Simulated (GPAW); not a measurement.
# CdS (Hawleyite) in GPAW: the effect of target pressure

Crystal: CdS (Hawleyite).

```
Cd S
1.0
     0.00000    2.91650    2.91650
     2.91650    0.00000    2.91650
     2.91650    2.91650    0.00000
Cd S
1 1
Direct
  0.00000 0.00000 0.00000
  0.75000 0.75000 0.75000
```

Alike in all runs:

* Program: GPAW 26.7.0
* Task: relaxation of cell and atoms
* Functional: PBEsol
* Potentials or basis: PAW data sets generated in the run's folder for this functional
* Cutoff: 600 eV
* Basis: pw
* k mesh: 8 × 8 × 8
* Occupations: fermi-dirac, width 0.05 eV
* Spin: no spin polarisation

Each run relaxes the cell or the atoms first.

Task: One run gave: relaxed volume 23.85 Å³/atom; gap on the mesh 1.06 eV. Which target pressure did it use?
A. 5 GPa
B. 20 GPa
C. 30 GPa
D. 2 GPa
E. 0 GPa

Result: D.

```tsv
target pressure	target pressure	relaxed volume (Å³/atom)	gap on the mesh (eV)
0 GPa	-	24.61	1.00
2 GPa	2 GPa	23.85	1.06
5 GPa	5 GPa	22.99	1.13
10 GPa	10 GPa	21.80	1.22
20 GPa	20 GPa	20.12	1.35
30 GPa	30 GPa	18.92	1.43
```

Caveats: the real-space grid changes only in steps as the cell moves; the volume moved by over 15 % at a fixed basis, so the end points are rough (some runs).

Run times: 6 timed runs behind this (PBEsol cell relaxation; inputs of 2 atoms) needed 82 s to 2.4 min of wall time each (median 2.1 min), on one thread of Intel Xeon at 2.5 GHz (Skylake/Cascade Lake). The hosts were shared with other jobs.
